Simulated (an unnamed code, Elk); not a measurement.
## Fe L3-edge absorption of Fe

```
Fe
1.0
     0.00000    1.94174    1.96511
     1.49844    0.00000    1.96511
     1.49844    1.94174    0.00000
Fe
1
Direct
  0.00000 0.00000 0.00000
```

Conventional cell: a = 2.997 Å, b = 3.883 Å, c = 3.930 Å, α = 90.00°, β = 90.00°, γ = 90.00°. Fe (atom 1) has 12 Fe at 2.45 to 2.76 Å as nearest neighbours.

Structure from Materials Project entry mp-1271068 (possibly hypothetical), not relaxed further.

Runs of this kind can end on a higher state of the open shell or of the magnetic order, so this needn't be the ground state of the method.

Theory: DFT, PBE, all-electron APW+lo, Dirac cores, scalar-relativistic bands with second-variational spin-orbit coupling (Elk 11.2.3 with local patches).

Settings: a Γ-centred 14×14×14 k mesh, Fermi–Dirac smearing of 0.272 eV, R·Kmax = 8 on the mean sphere radius, lmax = 10, spin-polarised from start moments Fe up, magnetisation along z, ending with a spin moment of 2.09 μB in the cell; the unnamed code's LAPW agrees with Elk's plain run of this crystal in finding no gap and within 0.2 μB a magnetic atom in the moment (where the two part, Elk's levels and gaps are left out); second-variational spin–orbit splittings of p shells run somewhat low.

The Fe 2p shell is put among the bands by a local orbital, and Im ε is summed over dipole transitions between independent particles: no core hole and no many-body shifts, Lorentzian width 0.27 eV, then smoothed by a Gaussian of σ = 0.45 eV. The mean is that of the xx, yy and zz components. Energies count from the threshold (the core level to the lowest empty state), 687 eV on the Kohn–Sham scale; measured edges lie higher. Transitions from the deeper spin–orbit partner start 12.6 eV higher and lie outside the range shown. Heights depend on the basis, and the smearing of the occupations adds weight just under the threshold. Peak positions grow less certain, by 1 to 2 eV, past some 12 eV over an onset, and fine ripples come from the finite k mesh.

Problem. Where do the distinct peaks (prominence of 5 units or more within the range shown) of the orientation-averaged spectrum lie (height, with the largest as 100)?

Solution. 1.8 eV (100).

Problem. Tabulate the spectrum, scaled to 100 at the maximum of the mean.

Solution. 
```
E − threshold (eV)  mean
              -1.4     5
              -0.7    11
              -0.1    28
               0.6    59
               1.3    91
               1.9    97
               2.6    65
               3.2    34
               3.9    22
               4.6    17
               5.2    13
               5.9    10
               6.6     8
               7.2     8
               7.9    10
               8.5    14
               9.2    16
               9.9    15
              10.5    15
              11.2    15
```

Wall time of the runs: unnamed code, 2.4 min. They ran on one thread of Arm Neoverse N1 or Arm Neoverse V1 (where recorded). Some hosts were shared with other jobs. The unnamed code was a development build.
